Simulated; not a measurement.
# Symmetry broken, then relaxed in Ga₂O₃

Method: DFT PBE, scalar-relativistic, plane waves, PAW. Settings: plane waves to 420 eV, k-mesh 6×6×6 (Γ-centred), Gaussian smearing 0.05 eV. No spin polarisation. Energies are free energies at this smearing, counted from the undisturbed cell; pressure is positive in compression.

The undisturbed cell (relaxed at this level; this form isn't the usual structure):

```xyz
10
Lattice="2.5287 1.4600 4.5410 -2.5287 1.4600 4.5410 0.0000 -2.9199 4.5410" Properties=species:S:1:pos:R:3 pbc="T T T"
Ga    0.0000    0.0000    4.8480
Ga    0.0000    0.0000    1.9635
Ga    0.0000    0.0000    8.7751
Ga    0.0000    0.0000   11.6596
O    -0.9954    1.4600    7.9468
O    -0.7666   -1.5921    7.9468
O     1.7621    0.1321    7.9468
O     0.9954   -1.4600    5.6763
O     0.7666    1.5921    5.6763
O    -1.7621   -0.1321    5.6763
```

The atoms are displaced (Å, in the unstrained cell):

```
atom ux uy uz
 Ga1  -0.095  -0.016  -0.071
 Ga2  -0.095  -0.016  -0.071
 Ga3  -0.095  -0.016  -0.071
 Ga4  -0.095  -0.016  -0.071
  O5   0.064   0.011   0.047
  O6   0.064   0.011   0.047
  O7   0.064   0.011   0.047
  O8   0.064   0.011   0.047
  O9   0.064   0.011   0.047
 O10   0.064   0.011   0.047
```

Cell and atoms are then relaxed.

Question: Does the relaxation return to the undisturbed structure?

Answer: Yes (up to a choice of domain or origin): same space group and volume, and an energy 0.0 meV/atom from it. The disturbance itself cost 66.3 meV/atom. The final space group reads R-3c (tolerance 0.05 Å) and the volume changes by 0.01 %.

Final structure:

```
Ga O
1.0
     2.52933    1.46040    4.53998
    -2.52896    1.46052    4.53973
     0.00029   -2.92025    4.53964
Ga O
4 6
Direct
  0.35586 0.35586 0.35580
  0.14415 0.14414 0.14418
  0.64415 0.64417 0.64417
  0.85588 0.85581 0.85583
  0.55310 0.94688 0.25000
  0.25002 0.55310 0.94694
  0.94686 0.25001 0.55308
  0.44685 0.05312 0.74998
  0.75002 0.44691 0.05308
  0.05309 0.75001 0.44693
```

The relaxation, step by step (energy from the first step; small jumps at an unchanged geometry come where the plane waves are selected anew for the new cell):

| step | ΔE (meV/atom) | largest force component (eV/Å) | pressure (GPa) |
| --- | --- | --- | --- |
| 1 | 0.0 | 2.489 | 4.51 |
| 2 | -23.1 | 1.628 | 2.02 |
| 3 | -66.4 | 0.016 | 0.49 |
| 4 | -66.3 | 0.003 | -0.02 |
| 5 | -66.3 | 0.003 | 0.00 |

Frames along the relaxation (Å, eV/Å):

```xyz
10
Lattice="2.529 1.460 4.541 -2.529 1.460 4.541 0.000 -2.920 4.541" Properties=species:S:1:pos:R:3:forces:R:3 pbc="T T T" step=1
Ga   -0.095   -0.016    4.777    1.425    0.423    0.558
Ga   -0.095   -0.016    1.893    2.489   -0.151    0.906
Ga   -0.095   -0.016    8.704    1.374    0.573    0.723
Ga   -0.095   -0.016   11.589    1.310    0.137    0.738
O    -0.932    1.471    7.994   -0.608    0.349   -0.183
O    -0.703   -1.581    7.994   -0.952   -0.812   -0.834
O     1.826    0.143    7.994   -0.724   -0.387   -0.389
O     1.059   -1.449    5.724   -1.114   -0.058   -0.687
O     0.830    1.603    5.724   -2.341   -0.134   -1.120
O    -1.699   -0.121    5.724   -0.860    0.060    0.289
10
Lattice="2.532 1.457 4.552 -2.528 1.463 4.548 0.007 -2.929 4.553" Properties=species:S:1:pos:R:3:forces:R:3 pbc="T T T" step=2
Ga   -0.076   -0.017    4.793    1.178    0.362    0.499
Ga   -0.075   -0.017    1.905    1.628   -0.015    0.619
Ga   -0.070   -0.017    8.731    1.065    0.342    0.539
Ga   -0.071   -0.021   11.620    1.088    0.102    0.584
O    -0.929    1.474    8.011   -0.593    0.206   -0.158
O    -0.710   -1.597    8.009   -0.743   -0.490   -0.708
O     1.821    0.136    8.002   -0.592   -0.298   -0.236
O     1.056   -1.459    5.728   -0.887   -0.042   -0.491
O     0.812    1.593    5.732   -1.493   -0.095   -0.808
O    -1.704   -0.119    5.735   -0.649   -0.071    0.161
10
Lattice="2.528 1.458 4.542 -2.524 1.461 4.539 0.005 -2.916 4.539" Properties=species:S:1:pos:R:3:forces:R:3 pbc="T T T" step=3
Ga    0.004    0.001    4.845   -0.005    0.001    0.005
Ga    0.001    0.000    1.962   -0.008   -0.002    0.008
Ga    0.005    0.002    8.772   -0.003    0.005    0.010
Ga    0.007    0.004   11.655    0.016   -0.010    0.005
O    -0.991    1.461    7.946    0.010   -0.002   -0.003
O    -0.760   -1.588    7.944   -0.006    0.003   -0.005
O     1.767    0.134    7.947   -0.013   -0.005   -0.003
O     1.000   -1.457    5.677   -0.011    0.001   -0.014
O     0.768    1.592    5.676    0.010   -0.005    0.001
O    -1.757   -0.131    5.674    0.009    0.012   -0.005
10
Lattice="2.529 1.460 4.540 -2.529 1.461 4.540 0.000 -2.920 4.540" Properties=species:S:1:pos:R:3:forces:R:3 pbc="T T T" step=4
Ga    0.000    0.000    4.846    0.001   -0.002    0.003
Ga    0.000    0.000    1.963   -0.001    0.001   -0.003
Ga    0.000    0.000    8.773    0.000    0.001   -0.004
Ga    0.001    0.001   11.656   -0.002    0.001    0.003
O    -0.996    1.461    7.945    0.002    0.000    0.000
O    -0.766   -1.592    7.945   -0.002    0.003   -0.002
O     1.763    0.133    7.945    0.000   -0.003    0.000
O     0.996   -1.460    5.674   -0.002    0.000    0.001
O     0.767    1.593    5.675    0.001   -0.003    0.000
O    -1.762   -0.132    5.675    0.002    0.003   -0.001
10
Lattice="2.529 1.460 4.540 -2.529 1.461 4.540 0.000 -2.920 4.540" Properties=species:S:1:pos:R:3:forces:R:3 pbc="T T T" step=5
Ga    0.000    0.000    4.846    0.000   -0.002    0.003
Ga    0.000    0.000    1.963    0.000    0.001   -0.003
Ga    0.000    0.000    8.773    0.000    0.001   -0.003
Ga    0.001    0.001   11.656   -0.002    0.000    0.003
O    -0.996    1.461    7.945    0.002    0.000    0.000
O    -0.766   -1.592    7.945   -0.002    0.002   -0.002
O     1.763    0.133    7.945    0.000   -0.003    0.000
O     0.996   -1.460    5.674   -0.002    0.000    0.001
O     0.767    1.593    5.675    0.001   -0.003    0.000
O    -1.762   -0.132    5.675    0.002    0.003   -0.001
```

Cost: 3 runs of about 6.4 core-minutes in all, on Intel Xeon Platinum 8488C (Sapphire Rapids) (shared hosts).